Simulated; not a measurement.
## Which way does AlAs + GaP ⇌ AlP + GaAs run?

Plane-wave DFT with scalar-relativistic PAW potentials, cutoff 420 eV, Γ-centred meshes chosen by cell and gap, Gaussian smearing with energies taken to zero width. Every cell was relaxed (cell and atoms) in a run of its own, within the symmetry of its start. Functional: PBEsol.

Total energies hold large constants for each element; a whole number of eV per atom of each element is taken off below, which cancels in a balanced reaction.

```tsv
compound	lowest structure computed	structures tried	V (Å³/atom)	gap on mesh (eV)	E (eV per formula unit, common shift removed)
AlAs	F-43m	2	22.86	1.34	-0.4421
GaP	F-43m	3	20.10	1.47	-1.0570
AlP	F-43m	2	20.47	1.45	-0.7345
GaAs	F-43m	2	22.64	0.43	-0.8589
```

Task: Work out the reaction energy at 0 K.

Result: ΔE = E(AlP) + E(GaAs) − E(AlAs) − E(GaP) = -0.094 eV, or -9.1 kJ per mole of reaction (-23.6 meV/atom). The right side is lower: Al takes P and Ga takes As. All four are computed as solids; where they are solids at ordinary conditions entropy changes little. A lower structure that wasn't tried would shift the value, and mixed crystals may lie lower than either side.

Time and hardware: 4 timed runs behind this (PBEsol cell relaxation; inputs of 2 atoms) took 0.73 to 16 s of wall time each, on 1 to 4 threads of various AMD EPYC, Arm Neoverse and Intel Xeon processors. The hosts were shared, so the times are rough. The program was a development build.
